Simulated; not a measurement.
Li2O:

```
O Li
1.0
     0.00000    2.32685    2.32685
     2.32685    0.00000    2.32685
     2.32685    2.32685    0.00000
O Li
1 2
Direct
  0.00000 0.00000 0.00000
  0.25000 0.25000 0.25000
  0.75000 0.75000 0.75000
```

The cell comes from a database or a generator and needn't be the stable form of this composition.

- Program: an electronic-structure code
- Task: relaxation of cell and atoms
- Functional: PBE
- Dispersion: D4
- Potentials or basis: built-in PAW
- Cutoff: 420 eV (not typed: the program's choice for these potentials)
- k mesh: 10 × 10 × 10
- Occupations: fermi-dirac, width 0.05 eV
- Spin: no spin polarisation

At the start: volume 8.40 Å³/atom.

Task: How do energy, volume and symmetry change on relaxing?

Result: It ends after 7 steps and the volume is 8.07 Å³/atom (-3.9 %); space group Fm-3m (No. 225, to 0.05 Å).

Step by step:
```tsv
step	energy change (eV)	largest force (eV/Å)	volume (Å³)
1	0.0000	0.0000	25.20
2	-0.0060	0.0000	24.88
3	-0.0119	0.0000	24.24
4	-0.0118	0.0000	24.27
5	-0.0095	0.0000	24.27
6	-0.0097	0.0000	24.22
7	-0.0095	0.0000	24.22
```

Final structure:
```xyz
3
Lattice="0.0000 2.2964 2.2964 2.2964 0.0000 2.2964 2.2964 2.2964 0.0000" Properties=species:S:1:pos:R:3 pbc="T T T"
O     0.0000    0.0000    0.0000
Li    1.1482    1.1482    1.1482
Li    3.4446    3.4446    3.4446
```

Caveat: the plane-wave basis is chosen anew once the cell has moved, so the energies of steps on either side of that aren't comparable; the pressure holds a Pulay correction of +0.5 GPa for the finite cutoff.

Cost: the PBE+D4 cell relaxation behind this (3 atoms in its input) took 3.2 s of wall time on 2 threads of Intel Xeon 6975P-C (Granite Rapids), with a peak memory of 0.42 GiB. Launch command: `dft run input.yaml --threads 2 --pin off --max-ram 5632MiB --backend cpu --events-out ev --progress --plain --runs-dir out`. The host was shared with other jobs. The program was a development build.
